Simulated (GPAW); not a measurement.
# ScCd (Pm-3m) in GPAW: reference runs

Reference runs on ScCd: the cell as given and a disturbed copy.

All numbers are computed with GPAW 26.7.0; they aren't measurements. Logs are shortened: lines on timing, memory, paths and dates and some standing lists are left out, and cuts for length are marked. The log counts tension as positive stress, the text compression.

## (1) Starting point

The structure is cubic, space group Pm-3m (No. 221). Conventional cell: a = 3.526 Å, b = 3.526 Å, c = 3.526 Å, α = 90.00°, β = 90.00°, γ = 90.00°. Around Cd (site symmetry m-3m) lie 8 Sc at 3.05 Å. Around Sc (site symmetry m-3m) lie 8 Cd at 3.05 Å.

The cell comes from a database or a generator and needn't be the stable form of this composition.

## (2) Single point, PBE

The input, run.py:

```python
from ase import Atoms
from ase.dft.bandgap import bandgap
from ase.io import write
from ase.units import GPa
from gpaw import GPAW, PW

atoms = Atoms(['Cd', 'Sc'],
              cell=[[3.52625559, 0.0, 0.0],
                    [0.0, 3.52625559, 0.0],
                    [0.0, 0.0, 3.52625559]],
              scaled_positions=[[0.0, 0.0, 0.0],
                                [0.5, 0.5, 0.5]],
              pbc=True)

calc = GPAW(mode=PW(600),
            xc='PBE',
            kpts={'size': (8, 8, 8), 'gamma': True},
            occupations={'name': 'fermi-dirac', 'width': 0.05},
            nbands=22,
            convergence={'density': 1e-05, 'energy': 1e-05},
            maxiter=150,
            txt='gpaw.txt')
atoms.calc = calc
energy = atoms.get_potential_energy()
forces = atoms.get_forces()
stress = atoms.get_stress()
calc.write('gs.gpw')
write('result.traj', atoms)
print(f'Energy: {energy:.6f} eV')
print('Forces (eV/A):')
print(forces.round(4))
print('Stress (GPa):', (stress / GPa).round(3))
print('Fermi level:', round(calc.get_fermi_level(), 4), 'eV')
print(f'Gap: {bandgap(calc)[0]:.4f} eV, direct: {bandgap(calc, direct=True)[0]:.4f} eV')
```

Potentials or basis: GPAW PAW data sets (gpaw-data 1.2.1), pw.

Launch:

```bash
OMP_NUM_THREADS=1 python run.py
```

gpaw.txt:

```text
__  _  _
 | _ |_)|_||  |
 |__||  | ||/\| - 26.7.0

Input parameters:
  mode=PW(ecut=600.0),
  convergence={'density': 1e-05, 'energy': 1e-05},
  kpts=MonkhorstPack(size=(8, 8, 8), gamma=True),
  maxiter=150,
  nbands=22,
  occupations=Occupations(name='fermi-dirac', width=0.05),
  xc=XC(name='PBE')

Diagonalizing LCAO Hamiltonian
Converting LCAO to pw mode
   .--------.
  /|        |
 * |        |
 | |   Sc   |
 | .--------.
 |/        /
 Cd-------*

Atoms  # Å, Bohr magnetons
|   | symbol |        x |        y |        z |    initial magnetic moments |
|---|--------|----------|----------|----------|-----------------------------|
| 0 |     Cd | 0.000000 | 0.000000 | 0.000000 | ( 0.0000,  0.0000,  0.0000) |
| 1 |     Sc | 1.763128 | 1.763128 | 1.763128 | ( 0.0000,  0.0000,  0.0000) |

Unit cell  # Å
| periodic |        x |        y |        z |  lengths |    angles |
|----------|----------|----------|----------|----------|-----------|
|      yes | 3.526256 | 0.000000 | 0.000000 | 3.526256 | 90.000000 |
|      yes | 0.000000 | 3.526256 | 0.000000 | 3.526256 | 90.000000 |
|      yes | 0.000000 | 0.000000 | 3.526256 | 3.526256 | 90.000000 |

Number of symmetries: 48
Symmetry operations  # r_c * U_cc + t_c -> r_c
|    | kind |            matrix            |
|----|------|------------------------------|
|  0 |  E   |  1, 0, 0,  0, 1, 0,  0, 0, 1 |
|  1 |  σ   |  1, 0, 0,  0, 1, 0,  0, 0,-1 |
|  2 |  σ   |  1, 0, 0,  0, 0, 1,  0, 1, 0 |
|  3 |  C4  |  1, 0, 0,  0, 0, 1,  0,-1, 0 |
|  4 |  C4  |  1, 0, 0,  0, 0,-1,  0, 1, 0 |
|  5 |  σ   |  1, 0, 0,  0, 0,-1,  0,-1, 0 |
|  6 |  σ   |  1, 0, 0,  0,-1, 0,  0, 0, 1 |
|  7 |  C2  |  1, 0, 0,  0,-1, 0,  0, 0,-1 |
|  8 |  σ   |  0, 1, 0,  1, 0, 0,  0, 0, 1 |
|  9 |  C2  |  0, 1, 0,  1, 0, 0,  0, 0,-1 |
| 10 |  C3  |  0, 1, 0,  0, 0, 1,  1, 0, 0 |
| 11 |  S6  |  0, 1, 0,  0, 0, 1, -1, 0, 0 |
| 12 |  S6  |  0, 1, 0,  0, 0,-1,  1, 0, 0 |
| 13 |  C3  |  0, 1, 0,  0, 0,-1, -1, 0, 0 |
| 14 |  C4  |  0, 1, 0, -1, 0, 0,  0, 0, 1 |
| 15 |  S4  |  0, 1, 0, -1, 0, 0,  0, 0,-1 |
| 16 |  C3  |  0, 0, 1,  1, 0, 0,  0, 1, 0 |
| 17 |  S6  |  0, 0, 1,  1, 0, 0,  0,-1, 0 |
| 18 |  σ   |  0, 0, 1,  0, 1, 0,  1, 0, 0 |
| 19 |  C4  |  0, 0, 1,  0, 1, 0, -1, 0, 0 |
| 20 |  C2  |  0, 0, 1,  0,-1, 0,  1, 0, 0 |
| 21 |  S4  |  0, 0, 1,  0,-1, 0, -1, 0, 0 |
| 22 |  S6  |  0, 0, 1, -1, 0, 0,  0, 1, 0 |
| 23 |  C3  |  0, 0, 1, -1, 0, 0,  0,-1, 0 |
| 24 |  S6  |  0, 0,-1,  1, 0, 0,  0, 1, 0 |
| 25 |  C3  |  0, 0,-1,  1, 0, 0,  0,-1, 0 |
| 26 |  C4  |  0, 0,-1,  0, 1, 0,  1, 0, 0 |
| 27 |  σ   |  0, 0,-1,  0, 1, 0, -1, 0, 0 |
| 28 |  S4  |  0, 0,-1,  0,-1, 0,  1, 0, 0 |
| 29 |  C2  |  0, 0,-1,  0,-1, 0, -1, 0, 0 |
| 30 |  C3  |  0, 0,-1, -1, 0, 0,  0, 1, 0 |
| 31 |  S6  |  0, 0,-1, -1, 0, 0,  0,-1, 0 |
| 32 |  C4  |  0,-1, 0,  1, 0, 0,  0, 0, 1 |
| 33 |  S4  |  0,-1, 0,  1, 0, 0,  0, 0,-1 |
| 34 |  S6  |  0,-1, 0,  0, 0, 1,  1, 0, 0 |
| 35 |  C3  |  0,-1, 0,  0, 0, 1, -1, 0, 0 |
| 36 |  C3  |  0,-1, 0,  0, 0,-1,  1, 0, 0 |
| 37 |  S6  |  0,-1, 0,  0, 0,-1, -1, 0, 0 |
| 38 |  σ   |  0,-1, 0, -1, 0, 0,  0, 0, 1 |
| 39 |  C2  |  0,-1, 0, -1, 0, 0,  0, 0,-1 |
| 40 |  σ   | -1, 0, 0,  0, 1, 0,  0, 0, 1 |
| 41 |  C2  | -1, 0, 0,  0, 1, 0,  0, 0,-1 |
| 42 |  C2  | -1, 0, 0,  0, 0, 1,  0, 1, 0 |
| 43 |  S4  | -1, 0, 0,  0, 0, 1,  0,-1, 0 |
| 44 |  S4  | -1, 0, 0,  0, 0,-1,  0, 1, 0 |
| 45 |  C2  | -1, 0, 0,  0, 0,-1,  0,-1, 0 |
| 46 |  C2  | -1, 0, 0,  0,-1, 0,  0, 0, 1 |
| 47 |  i   | -1, 0, 0,  0,-1, 0,  0, 0,-1 |

BZ-sampling:
  Number of BZ points: 512
  Number of IBZ points: 35

  Monkhorst-Pack size: [8, 8, 8]
  Monkhorst-Pack shift: [0.0625, 0.0625, 0.0625]

K-points  # in reciprocal-cell coordinates
|     |                                coordinates |     weight |
|-----|--------------------------------------------|------------|
|   0 | (  0.00000000,   0.00000000,   0.00000000) | 0.00195312 |
|   1 | (  0.12500000,   0.00000000,   0.00000000) | 0.01171875 |
|   2 | (  0.12500000,   0.12500000,   0.00000000) | 0.02343750 |
|   3 | (  0.12500000,   0.12500000,   0.12500000) | 0.01562500 |
|   4 | (  0.25000000,   0.00000000,   0.00000000) | 0.01171875 |
|   5 | (  0.25000000,   0.12500000,   0.00000000) | 0.04687500 |
|   6 | (  0.25000000,   0.12500000,   0.12500000) | 0.04687500 |
|   7 | (  0.25000000,   0.25000000,   0.00000000) | 0.02343750 |
|   8 | (  0.25000000,   0.25000000,   0.12500000) | 0.04687500 |
|   9 | (  0.25000000,   0.25000000,   0.25000000) | 0.01562500 |
| ... |                                            |            |
|  34 | (  0.50000000,   0.50000000,   0.50000000) | 0.00195312 |

Plane wave coefficients: 1492
Cutoff: 600.0 eV

Spin-components: 1 (collinear spins)
Bands:           22
Projectors:      12
Spin-degeneracy: 2
Datatype:        complex128

Density:
  Valence electrons: 23.0
  Components: 1
  Grid points: [20 20 20]
  Charge: 0.0  # |e|

Potential:
  Grid points: [20 20 20]

species:
  Cd:
    name:    Cadmium
    Z:       48.0
    valence: 12
    core:    36
    charge:  0.0  # [|e|]
    compensation charges:
      type: gauss
      rc: 0.38  # [Å]
      lmax: 2
    cutoffs:
      filter: 2.12  # [Å]
      core: 2.62  # [Å]
    projectors
    | kind |    occ | energy [eV] | rcut [Å] |
    |------|--------|-------------|----------|
    |   5s |  2.000 |      -5.655 |    1.191 |
    |   5p |  0.000 |      -1.186 |    1.228 |
    |   4d | 10.000 |     -11.739 |    1.164 |
    |    s |        |      21.556 |    1.191 |
    |    p |        |      26.026 |    1.228 |
    |    d |        |      15.473 |    1.164 |

    Using partial waves for Cd as LCAO basis

  Sc:
    name:    Scandium
    Z:       21.0
    valence: 11
    core:    10
    charge:  0.0  # [|e|]
    compensation charges:
      type: gauss
      rc: 0.39  # [Å]
      lmax: 2
    cutoffs:
      filter: 2.14  # [Å]
      core: 1.08  # [Å]
    projectors
    | kind |    occ | energy [eV] | rcut [Å] |
    |------|--------|-------------|----------|
    |   3s |  2.000 |     -55.031 |    1.228 |
    |   4s |  2.000 |      -4.183 |    1.228 |
    |   3p |  6.000 |     -33.625 |    1.281 |
    |   4p |  0.000 |      -1.467 |    1.281 |
    |   3d |  1.000 |      -3.233 |    1.196 |
    |    d |        |      23.979 |    1.196 |

    Using partial waves for Sc as LCAO basis

Reference energy: -172962.001457  # eV

eigensolver:
  PPCG
  Converge bands: occupied
  niter=2

density mixing:
  MSR1-Mixer
  Pratt-step length: 0.05
  Maximum mixing coefficient: 0.75
  Old densities: 10
  SVD Regularization: 0.005
  Good broyden scale: 1.0
  Trust region scale: 1.0
  Backstep threshold: 4.0
  History deletion threshold: 6.0
  Fourier metric: weight=20.0, sigma=0.015

occupation numbers:
  Fermi-Dirac:
    width: 0.0500  # eV

poisson solver:
  ecut: 4800.0  # eV

xc functional:
[... 9 lines left out ...]
|iter     | |      energy | eigst |  dens |
|---------|-|-------------|-------|-------|
|iter:   1| |   -6.506829 | +0.11 |       |
|iter:   2| |   -6.459227 | -0.88 | -1.33 |
|iter:   3| |   -6.225806 | -1.43 | -1.36 |
|iter:   4| |   -6.223637 | -3.14 | -1.90 |
|iter:   5| |   -6.223717 | -3.43 | -2.20 |
|iter:   6| |   -6.223506c| -4.27 | -2.74 |
|iter:   7| |   -6.223509c| -5.73 | -3.47 |
|iter:   8| |   -6.223510c| -6.68 | -3.94 |
|iter:   9| |   -6.223511c| -7.70c| -4.56 |
|iter:  10| |   -6.223511c| -8.43c| -5.40c|

Converged in 10 steps
Energy contributions relative to reference atoms: (reference = -172962.001457)

Energy contributions:
  Kinetic:           0.955802
  Coulomb:           0.136376
  Zero:              0.322587
  External:          0.000000
  Xc:               -7.629058
  Entropy:          -0.018438
  Spinorbit:         0.000000
  ----------------------------
  Free energy:      -6.232730
  Extrapolated:     -6.223511

dipole moment: (-11.768508, -11.768508, -11.768508)  # |e|*Ang

Fermi level: 7.106
Eigenvalues  # (at kpt = [0.000, 0.000, 0.000])
| band index |      eig [eV] | occ [0-2] |
|------------|---------------|-----------|
|          0 |       -42.947 |     2.000 |
|        ... |               |           |
|          2 |       -21.517 |     2.000 |
|          3 |       -21.517 |     2.000 |
|          4 |        -1.715 |     2.000 |
|          5 |        -1.715 |     2.000 |
|          6 |        -1.272 |     2.000 |
|          7 |        -1.272 |     2.000 |
[... 8 lines left out ...]
|         16 |        12.010 |     0.000 |
|         17 |        12.010 |     0.000 |
|        ... |               |           |
|         21 |        26.625 |     0.000 |

No gap
No difference between direct/indirect transitions

Forces  # eV/Ang
|        x |        y |        z |
|----------|----------|----------|
| -0.00000 | -0.00000 | -0.00000 |  # Cd   0
|  0.00000 |  0.00000 |  0.00000 |  # Sc   1

Stress tensor  # eV/Ang^3
|         x |         y |         z |
|-----------|-----------|-----------|
| -0.003606 |  0.000000 |  0.000000 |
|  0.000000 | -0.003606 |  0.000000 |
|  0.000000 |  0.000000 | -0.003606 |

# Writing to gs.gpw (mode='')
```

Wall time 14 s (1 thread of Arm Neoverse V2, shared host); peak memory 0.16 GiB.

What came out:

| Property | Result |
| --- | --- |
| Free energy | -6.2327 eV |
| Pressure | 0.6 GPa |
| Band gap on the k mesh | none (metal or under the smearing width) |

## (3) Single point, PBE (atoms moved at random, drawn with an rms of 0.05 Å)

Edit run.py of step 2 so:

```diff
@@ -1,4 +1,3 @@
-from ase import Atoms
 from ase.dft.bandgap import bandgap
-from ase.io import write
+from ase.io import read, write
 from ase.units import GPa
@@ -6,9 +5,3 @@
 
-atoms = Atoms(['Cd', 'Sc'],
-              cell=[[3.52625559, 0.0, 0.0],
-                    [0.0, 3.52625559, 0.0],
-                    [0.0, 0.0, 3.52625559]],
-              scaled_positions=[[0.0, 0.0, 0.0],
-                                [0.5, 0.5, 0.5]],
-              pbc=True)
+atoms = read('POSCAR')
```

The input, POSCAR:

```
ScCd
1.0
    3.5262555900      0.0000000000      0.0000000000
    0.0000000000      3.5262555900      0.0000000000
    0.0000000000      0.0000000000      3.5262555900
Cd Sc
1 1
Direct
    0.0085830000      0.0088830000      0.0052940000
    0.5020360000      0.5141070000      0.5083510000
```

Potentials or basis: GPAW PAW data sets (gpaw-data 1.2.1), pw.

Launch:

```bash
OMP_NUM_THREADS=1 python run.py
```

gpaw.txt:

```text
__  _  _
 | _ |_)|_||  |
 |__||  | ||/\| - 26.7.0

Input parameters:
  mode=PW(ecut=600.0),
  convergence={'density': 1e-05, 'energy': 1e-05},
  kpts=MonkhorstPack(size=(8, 8, 8), gamma=True),
  maxiter=150,
  nbands=22,
  occupations=Occupations(name='fermi-dirac', width=0.05),
  xc=XC(name='PBE')

Diagonalizing LCAO Hamiltonian
Converting LCAO to pw mode
   .--------.
  /|        |
 * |        |
 | |   Sc   |
 | .--------.
 |/        /
 Cd-------*

Atoms  # Å, Bohr magnetons
|   | symbol |        x |        y |        z |    initial magnetic moments |
|---|--------|----------|----------|----------|-----------------------------|
| 0 |     Cd | 0.030266 | 0.031324 | 0.018668 | ( 0.0000,  0.0000,  0.0000) |
| 1 |     Sc | 1.770307 | 1.812873 | 1.792576 | ( 0.0000,  0.0000,  0.0000) |

Unit cell  # Å
| periodic |        x |        y |        z |  lengths |    angles |
|----------|----------|----------|----------|----------|-----------|
|      yes | 3.526256 | 0.000000 | 0.000000 | 3.526256 | 90.000000 |
|      yes | 0.000000 | 3.526256 | 0.000000 | 3.526256 | 90.000000 |
|      yes | 0.000000 | 0.000000 | 3.526256 | 3.526256 | 90.000000 |

Number of symmetries: 1
Symmetry operations  # r_c * U_cc + t_c -> r_c
|   | kind |            matrix            |
|---|------|------------------------------|
| 0 |  E   |  1, 0, 0,  0, 1, 0,  0, 0, 1 |

BZ-sampling:
  Number of BZ points: 512
  Number of IBZ points: 260

  Monkhorst-Pack size: [8, 8, 8]
  Monkhorst-Pack shift: [0.0625, 0.0625, 0.0625]

K-points  # in reciprocal-cell coordinates
|     |                                coordinates |     weight |
|-----|--------------------------------------------|------------|
|   0 | (  0.00000000,   0.00000000,   0.00000000) | 0.00195312 |
|   1 | (  0.00000000,   0.00000000,   0.12500000) | 0.00390625 |
|   2 | (  0.00000000,   0.00000000,   0.25000000) | 0.00390625 |
|   3 | (  0.00000000,   0.00000000,   0.37500000) | 0.00390625 |
|   4 | (  0.00000000,   0.00000000,   0.50000000) | 0.00195312 |
|   5 | (  0.00000000,   0.12500000,  -0.37500000) | 0.00390625 |
|   6 | (  0.00000000,   0.12500000,  -0.25000000) | 0.00390625 |
|   7 | (  0.00000000,   0.12500000,  -0.12500000) | 0.00390625 |
|   8 | (  0.00000000,   0.12500000,   0.00000000) | 0.00390625 |
|   9 | (  0.00000000,   0.12500000,   0.12500000) | 0.00390625 |
| ... |                                            |            |
| 259 | (  0.50000000,   0.50000000,   0.50000000) | 0.00195312 |

Plane wave coefficients: 1492
Cutoff: 600.0 eV

Spin-components: 1 (collinear spins)
Bands:           22
Projectors:      12
Spin-degeneracy: 2
Datatype:        complex128

Density:
  Valence electrons: 23.0
  Components: 1
  Grid points: [20 20 20]
  Charge: 0.0  # |e|

Potential:
  Grid points: [20 20 20]

species:
  Cd:
    name:    Cadmium
    Z:       48.0
    valence: 12
    core:    36
    charge:  0.0  # [|e|]
    compensation charges:
      type: gauss
      rc: 0.38  # [Å]
      lmax: 2
    cutoffs:
      filter: 2.12  # [Å]
      core: 2.62  # [Å]
    projectors
    | kind |    occ | energy [eV] | rcut [Å] |
    |------|--------|-------------|----------|
    |   5s |  2.000 |      -5.655 |    1.191 |
    |   5p |  0.000 |      -1.186 |    1.228 |
    |   4d | 10.000 |     -11.739 |    1.164 |
    |    s |        |      21.556 |    1.191 |
    |    p |        |      26.026 |    1.228 |
    |    d |        |      15.473 |    1.164 |

    Using partial waves for Cd as LCAO basis

  Sc:
    name:    Scandium
    Z:       21.0
    valence: 11
    core:    10
    charge:  0.0  # [|e|]
    compensation charges:
      type: gauss
      rc: 0.39  # [Å]
      lmax: 2
    cutoffs:
      filter: 2.14  # [Å]
      core: 1.08  # [Å]
    projectors
    | kind |    occ | energy [eV] | rcut [Å] |
    |------|--------|-------------|----------|
    |   3s |  2.000 |     -55.031 |    1.228 |
    |   4s |  2.000 |      -4.183 |    1.228 |
    |   3p |  6.000 |     -33.625 |    1.281 |
    |   4p |  0.000 |      -1.467 |    1.281 |
    |   3d |  1.000 |      -3.233 |    1.196 |
    |    d |        |      23.979 |    1.196 |

    Using partial waves for Sc as LCAO basis

Reference energy: -172962.001457  # eV

eigensolver:
  PPCG
  Converge bands: occupied
  niter=2

density mixing:
  MSR1-Mixer
  Pratt-step length: 0.05
  Maximum mixing coefficient: 0.75
  Old densities: 10
  SVD Regularization: 0.005
  Good broyden scale: 1.0
  Trust region scale: 1.0
  Backstep threshold: 4.0
  History deletion threshold: 6.0
  Fourier metric: weight=20.0, sigma=0.015

occupation numbers:
  Fermi-Dirac:
    width: 0.0500  # eV

poisson solver:
  ecut: 4800.0  # eV

xc functional:
  name: PBE with 2 nearest neighbor stencil

convergence criteria:
- Maximum integral of absolute [dens]ity change: 1e-05 electrons / valence electron
- Maximum [total energy] change in last 3 cyles: 1e-05 eV / valence electron
- Maximum integral of absolute [eigenst]ate change: 4e-08 eV^2 / valence electron
maximum number of iterations: 150

SCF iterations
|iter     | |      energy | eigst |  dens |
|---------|-|-------------|-------|-------|
|iter:   1| |   -6.526259 | +0.11 |       |
|iter:   2| |   -6.457045 | -1.62 | -1.32 |
|iter:   3| |   -6.222594 | -1.60 | -1.36 |
|iter:   4| |   -6.221216 | -2.75 | -1.89 |
|iter:   5| |   -6.221889 | -3.54 | -2.21 |
|iter:   6| |   -6.221784 | -5.03 | -3.17 |
|iter:   7| |   -6.221801c| -6.21 | -3.55 |
|iter:   8| |   -6.221800c| -6.84 | -4.09 |
|iter:   9| |   -6.221801c| -7.96c| -4.68 |
|iter:  10| |   -6.221801c| -8.97c| -5.82c|

Converged in 10 steps
Energy contributions relative to reference atoms: (reference = -172962.001457)

Energy contributions:
  Kinetic:           0.969067
  Coulomb:           0.126886
  Zero:              0.322655
  External:          0.000000
  Xc:               -7.631185
  Entropy:          -0.018448
  Spinorbit:         0.000000
  ----------------------------
  Free energy:      -6.231025
  Extrapolated:     -6.221801

dipole moment: (-11.350976, -11.271923, -11.472918)  # |e|*Ang

Fermi level: 7.106
Eigenvalues  # (at kpt = [0.000, 0.000, 0.000])
| band index |      eig [eV] | occ [0-2] |
|------------|---------------|-----------|
|          0 |       -42.946 |     2.000 |
|        ... |               |           |
|          2 |       -21.517 |     2.000 |
|          3 |       -21.517 |     2.000 |
|          4 |        -1.716 |     2.000 |
|          5 |        -1.716 |     2.000 |
|          6 |        -1.274 |     2.000 |
|          7 |        -1.273 |     2.000 |
|          8 |        -1.273 |     2.000 |
|          9 |        -0.222 |     2.000 |
|         10 |         7.262 |     0.083 |
|         11 |         7.263 |     0.082 |
|         12 |         9.498 |     0.000 |
|         13 |         9.498 |     0.000 |
|         14 |         9.498 |     0.000 |
|         15 |        12.011 |     0.000 |
|         16 |        12.012 |     0.000 |
|         17 |        12.013 |     0.000 |
|        ... |               |           |
|         21 |        22.005 |     0.000 |

No gap
No difference between direct/indirect transitions

Forces  # eV/Ang
|        x |        y |        z |
|----------|----------|----------|
| -0.07970 |  0.06363 |  0.03726 |  # Cd   0
|  0.07972 | -0.06364 | -0.03726 |  # Sc   1

Stress tensor  # eV/Ang^3
|         x |         y |         z |
|-----------|-----------|-----------|
| -0.003695 |  0.000104 |  0.000061 |
|  0.000104 | -0.003720 | -0.000049 |
|  0.000061 | -0.000049 | -0.003749 |

# Writing to gs.gpw (mode='')
```

It took 84 s on 1 thread of Arm Neoverse V2, shared host; peak memory 0.36 GiB.

What came out:

| Item | Value |
| --- | --- |
| Free energy | -6.2310 eV |
| Pressure | 0.6 GPa |
| Largest force | 0.109 eV/Å |
| Band gap on the k mesh | none (metal or under the smearing width) |

Forces in eV/Å, atoms in the order of the input:
```
Cd  -0.080  0.064  0.037
Sc   0.080 -0.064 -0.037
```

Levels at points of the mesh, in eV from the Fermi level:
```tsv
k point	band 9	band 10	band 11	band 12	band 13	band 14
(0.00, 0.00, 0.00)	-8.38	-7.33	0.16	0.16	2.39	2.39
(0.00, 0.00, 0.50)	-8.34	-4.22	-3.60	0.17	0.94	0.94
(0.00, 0.50, 0.00)	-8.34	-4.22	-3.60	0.17	0.94	0.94
(0.00, 0.50, 0.50)	-8.11	-3.10	-0.82	-0.82	0.24	1.84
(0.50, 0.00, 0.00)	-8.34	-4.22	-3.60	0.17	0.94	0.94
(0.50, 0.00, 0.50)	-8.11	-3.10	-0.82	-0.82	0.24	1.84
(0.50, 0.50, 0.00)	-8.11	-3.10	-0.82	-0.82	0.24	1.84
(0.50, 0.50, 0.50)	-8.10	-1.51	-1.51	-1.51	1.24	3.00
```
